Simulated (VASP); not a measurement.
# TiB (F-43m) in VASP: electric field gradients with PBE

Aim: the electric field gradients of TiB with PBE.

Program: VASP 6.6.1. These are calculated values, not measurements. Logs are shortened: lines on timing, memory, paths and dates and some standing lists are left out, and cuts for length are marked.

## 1. The undisturbed crystal

Symmetry: F-43m, No. 216, cubic system. The conventional cell has a = 4.202 Å, b = 4.202 Å, c = 4.202 Å, α = 90.00°, β = 90.00°, γ = 90.00°. Around Ti (site symmetry -43m) lie 4 B at 1.82 Å. B (site symmetry -43m) has 4 Ti at 1.82 Å as nearest neighbours.

## 2. Electric field gradients, PBE (volume scaled by 1.06, PAW files)

Contents of INCAR:

```
PREC = Accurate
ENCUT = 520
EDIFF = 1E-8
ISMEAR = -1
SIGMA = 0.03
LREAL = False
LASPH = True
NELM = 100
ALGO = Normal
ISIF = 2
LWAVE = False
LCHARG = False
GGA = PE
LEFG = True
NBANDS = 14
```

Contents of KPOINTS:

```
Automatic mesh
0
Gamma
  17 17 17
```

Contents of POSCAR:

```
TiB
1.0
    0.0000000000      2.1422065399      2.1422065399
    2.1422065399      0.0000000000      2.1422065399
    2.1422065399      2.1422065399      0.0000000000
Ti B
1 1
Direct
    0.7500000000      0.7500000000      0.7500000000
    0.0000000000      0.0000000000      0.0000000000
```

Potentials or basis: VASP PAW PBE potentials, release 64 (Ti_sv, B).

Run with:

```
> cat potpaw_PBE.64/Ti_sv/POTCAR potpaw_PBE.64/B/POTCAR > POTCAR
> mpirun -np 1 vasp_std > vasp.out
```

OUTCAR:

```text
PREC = Accurate
   ENCUT = 520
   EDIFF = 1E-8
   ISMEAR = -1
   LREAL = False
   LASPH = True
   NELM = 100
   ISIF = 2
   GGA = PE

 ion  position               nearest neighbor table
   1  0.750  0.750  0.750-   2 1.86   2 1.86   2 1.86   2 1.86
   2  0.000  0.000  0.000-   1 1.86   1 1.86   1 1.86   1 1.86

  LATTYP: Found a face centered cubic cell.
 ALAT       =     4.2844130798

  Lattice vectors:

 A1 = (   0.0000000000,   2.1422065399,   2.1422065399)
 A2 = (   2.1422065399,   0.0000000000,   2.1422065399)
 A3 = (   2.1422065399,   2.1422065399,   0.0000000000)

Analysis of symmetry for initial positions (statically):
=====================================================================
 Subroutine PRICEL returns:
 Original cell was already a primitive cell.

 Routine SETGRP: Setting up the symmetry group for a
 face centered cubic supercell.

 Subroutine GETGRP returns: Found 24 space group operations
 (whereof 24 operations were pure point group operations)
 out of a pool of 48 trial point group operations.

The static configuration has the point symmetry T_d .

Analysis of symmetry for dynamics (positions and initial velocities):
=====================================================================
 Subroutine PRICEL returns:
 Original cell was already a primitive cell.

 Routine SETGRP: Setting up the symmetry group for a
 face centered cubic supercell.

 Subroutine GETGRP returns: Found 24 space group operations
 (whereof 24 operations were pure point group operations)
 out of a pool of 48 trial point group operations.

The dynamic configuration has the point symmetry T_d .

 Subroutine INISYM returns: Found 24 space group operations
 (whereof 24 operations are pure point group operations),
 and found     1 'primitive' translations

----------------------------------------------------------------------------------------

                                     Primitive cell

  volume of cell :      19.6614

  direct lattice vectors                    reciprocal lattice vectors
     0.000000000  2.142206540  2.142206540    -0.233404198  0.233404198  0.233404198
     2.142206540  0.000000000  2.142206540     0.233404198 -0.233404198  0.233404198
     2.142206540  2.142206540  0.000000000     0.233404198  0.233404198 -0.233404198

  length of vectors
     3.029537542  3.029537542  3.029537542     0.404267930  0.404267930  0.404267930

  position of ions in fractional coordinates (direct lattice)
     0.750000000  0.750000000  0.750000000
     0.000000000  0.000000000  0.000000000

  ion indices of the primitive-cell ions
   primitive index   ion index
                 1           1
                 2           2

----------------------------------------------------------------------------------------

 KPOINTS: Automatic mesh

Automatic generation of k-mesh.
 Grid dimensions read from file:
 generate k-points for:   17   17   17

 Generating k-lattice:

  Cartesian coordinates                     Fractional coordinates (reciprocal lattice)
    -0.013729659  0.013729659  0.013729659     0.058823529  0.000000000  0.000000000
     0.013729659 -0.013729659  0.013729659     0.000000000  0.058823529  0.000000000
     0.013729659  0.013729659 -0.013729659     0.000000000  0.000000000  0.058823529

  Length of vectors
     0.023780466  0.023780466  0.023780466

  Shift w.r.t. Gamma in fractional coordinates (k-lattice)
     0.000000000  0.000000000  0.000000000

 Subroutine IBZKPT returns following result:
 ===========================================

 Found    165 irreducible k-points:

 Following reciprocal coordinates:
            Coordinates               Weight
  0.000000  0.000000  0.000000      1.000000
  0.058824  0.000000  0.000000      8.000000
  0.117647  0.000000  0.000000      8.000000
  0.176471  0.000000  0.000000      8.000000
  0.235294  0.000000  0.000000      8.000000
  0.294118  0.000000  0.000000      8.000000
[... 16 lines left out ...]
 -0.176471  0.058824  0.000000     24.000000
 -0.117647  0.058824  0.000000     24.000000
 [... further k-points ...]
   k-points           NKPTS =    165   k-points in BZ     NKDIM =    165   number of bands    NBANDS=     14
   number of dos      NEDOS =    301   number of ions     NIONS =      2
   total plane-waves  NPLWV =  13824
   dimension x,y,z NGX =    24 NGY =   24 NGZ =   24
   dimension x,y,z NGXF=    48 NGYF=   48 NGZF=   48
   ions per type =               1   1
   NGX,Y,Z   is equivalent  to a cutoff of  13.17, 13.17, 13.17 a.u.
   NGXF,Y,Z  is equivalent  to a cutoff of  26.34, 26.34, 26.34 a.u.
 SYSTEM =  unknown system
   PREC   = accura    normal or accurate (medium, high low for compatibility)
   ISTART =      0    job   : 0-new  1-cont  2-samecut
   ICHARG =      2    charge: 1-file 2-atom 10-const
   ISPIN  =      1    spin polarized calculation?
   LNONCOLLINEAR =      F non collinear calculations
   LSORBIT =      F    spin-orbit coupling
   LASPH  =      T    aspherical Exc in radial PAW
   ENCUT  =  520.0 eV  38.22 Ry    6.18 a.u.   5.63  5.63  5.63*2*pi/ulx,y,z
   NELM   =    100;   NELMIN=  2; NELMDL= -5     # of ELM steps
   EDIFF  = 0.1E-07   stopping-criterion for ELM
   LREAL  =      F    real-space projection
   EDIFFG = 0.1E-06   stopping-criterion for IOM
   NSW    =      0    number of steps for IOM
   IBRION =     -1    ionic relax: 0-MD 1-quasi-New 2-CG
   NFREE  =      0    steps in history (QN), initial steepest desc. (CG)
   ISIF   =      2    stress and relaxation
   ISYM   =      2    0-nonsym 1-usesym 2-fastsym
   POTIM  = 0.5000    time-step for ionic-motion
   TEBEG  =    0.0;   TEEND  =   0.0 temperature during run
   PSTRESS=    0.0 pullay stress
   NELECT =      15.0000    total number of electrons
   NUPDOWN=      -1.0000    fix difference up-down
   EMIN   =  10.00;   EMAX   =-10.00  energy-range for DOS
   EFERMI =   0.00;   METHOD = LEGACY
   ISMEAR =    -1;   SIGMA  =   0.03  broadening in eV -4-tet -1-fermi 0-gaus
   EFERMI_NEDOS =   21; number of points for ismear=-14 and -15
   IALGO  =     38    algorithm
   IMIX   =      4    mixing-type and parameters
     AMIX     =   0.40;   BMIX     =  1.00
     AMIX_MAG =   1.60;   BMIX_MAG =  1.00
  volume/ion in A,a.u.               =       9.83        66.34
  Fermi-wavevector in a.u.,A,eV,Ry     =   1.495893  2.826828 30.445707  2.237696
  Thomas-Fermi vector in A             =   2.607980
   LORBIT       =      0    0 simple, 1 ext, 2 COOP (PROOUT), +10 PAW based schemes
   GGA     = PE    functional components
   LHFCALC =     F    Hartree Fock is set to
   AEXX    =    0.0000 exact exchange contribution
   IVDW    =     0    specifies the selected vdW correction
   LEPSILON=     F    determine dielectric tensor
   LRPA    =     F    only Hartree local field effects (RPA)
 non-spin polarized calculation
  energy-cutoff  :      520.00
  volume of cell :       19.66
 maximum number of plane-waves:       541
   NGX = 11   NGY = 11   NGZ = 11

 number of electron      15.0000004 magnetization

 Free energy of the ion-electron system (eV)
  ---------------------------------------------------
  ext. energy  EPLUGINS =         0.00000000
  ---------------------------------------------------
  free energy    TOTEN  =       -10.77779474 eV

  energy without entropy =      -10.77580252  energy(sigma->0) =      -10.77679863

 E-fermi :   8.6657     XC(G=0): -12.4702

 val. band max:        8.6639797044   @ k =  -0.4118   0.3529   0.0000
 cond. band min:       8.6675628117   @ k =  -0.2353   0.2941   0.1176
 fundamental gap:      0.0035831073
 Fermi energy:         8.6657070010

 k-point     1 :       0.0000    0.0000    0.0000
  band No.  band energies     occupation
      1     -46.3265      2.00000
      2     -22.4628      2.00000
      3     -22.4628      2.00000
      4     -22.4628      2.00000
      5      -0.2616      2.00000
      6       6.8734      2.00000
      7       6.8734      2.00000
      8       6.8734      2.00000
      9      11.8160      0.00000
     10      11.8160      0.00000
     11      20.3759      0.00000
     12      20.8701      0.00000
     13      20.8701      0.00000
     14      20.8701      0.00000
[... 377 lines left out ...]
      1     -46.3082      2.00000
      2     -22.5884      2.00000
      3     -22.4978      2.00000
      4     -22.4753      2.00000
      5       0.3034      2.00000
      6       6.6156      2.00000
      7       7.0993      2.00000
      8       7.1289      2.00000
      9      11.4628      0.00000
     10      11.7975      0.00000
     11      19.7378      0.00000
     12      20.3970      0.00000
     13      21.0305      0.00000
     14      21.3354      0.00000

 [... further k-points ...]

------------------------ aborting loop because EDIFF is reached ----------------------------------------

  FORCE on cell =-STRESS in cart. coord.  units (eV):
  Direction    XX          YY          ZZ          XY          YZ          ZX
  --------------------------------------------------------------------------------------
  -------------------------------------------------------------------------------------
  Total       11.7447091     11.7447091     11.7447091      0.0000000      0.0000000      0.0000000
  in kB      957.0592585    957.0592585    957.0592585      0.0000000      0.0000000      0.0000000
  external PRESSURE =     957.0592585 kB  Pullay stress =       0.0000000 kB

 VOLUME and BASIS-vectors are now :
 -----------------------------------------------------------------------------
  energy-cutoff  :      520.00
  volume of cell :       19.66
      direct lattice vectors                 reciprocal lattice vectors
     0.000000000  2.142206540  2.142206540    -0.233404198  0.233404198  0.233404198
     2.142206540  0.000000000  2.142206540     0.233404198 -0.233404198  0.233404198
     2.142206540  2.142206540  0.000000000     0.233404198  0.233404198 -0.233404198

 POSITION                                       TOTAL-FORCE (eV/Angst)
 -----------------------------------------------------------------------------------
      3.21331      3.21331      3.21331         0.000000     -0.000000      0.000000
      0.00000      0.00000      0.00000        -0.000000      0.000000     -0.000000
 -----------------------------------------------------------------------------------
    total drift:                                0.000001      0.000001      0.000001

  FREE ENERGIE OF THE ION-ELECTRON SYSTEM (eV)
  ---------------------------------------------------
  free  energy   TOTEN  =       -10.7777947411 eV

  energy  without entropy=      -10.7758025245  energy(sigma->0) =      -10.77679863

 Electric field gradients (V/A^2)
---------------------------------------------------------------------
 ion       V_xx      V_yy      V_zz      V_xy      V_xz      V_yz
---------------------------------------------------------------------
   1      -0.000    -0.000     0.000     0.001     0.001     0.001
   2       0.000    -0.000    -0.000     0.000     0.000     0.000
---------------------------------------------------------------------

 Electric field gradients after diagonalization (V/A^2)
 (convention: |V_zz| > |V_xx| > |V_yy|)
----------------------------------------------------------------------
 ion       V_xx      V_yy      V_zz     asymmetry (V_yy - V_xx)/ V_zz
----------------------------------------------------------------------
   1      -0.001    -0.001     0.002       0.000
   2      -0.000    -0.000     0.000       0.000
----------------------------------------------------------------------

           NMR quadrupolar parameters

 Cq : quadrupolar parameter    Cq=e*Q*V_zz/h
 eta: asymmetry parameters     (V_yy - V_xx)/ V_zz
 Q  : nuclear electric quadrupole moment in mb (millibarn)
----------------------------------------------------------------------
 ion       Cq(MHz)       eta       Q (mb)
----------------------------------------------------------------------
   1       0.000       0.000       1.000
   2       0.000       0.000       1.000
----------------------------------------------------------------------
```

Wall time 26 s (1 thread of AMD EPYC 9R45 (Zen 5), shared host); peak memory 0.14 GiB.

What came out:

```
Free energy            : -10.7778 eV
Pressure               : 95.7 GPa
Band gap on the k mesh : none (metal or under the smearing width)
```

Electric field gradients, principal values (V/Å²):
| atom | Vxx | Vyy | Vzz |
| --- | --- | --- | --- |
| 1 Ti | -0.001 | -0.001 | 0.002 |
| 2 B | 0.000 | 0.000 | 0.000 |

Caveat: the cell as given lies far from equilibrium; so large a pressure means that the cell lies far from this level's equilibrium, or that cutoff or potentials fall short.
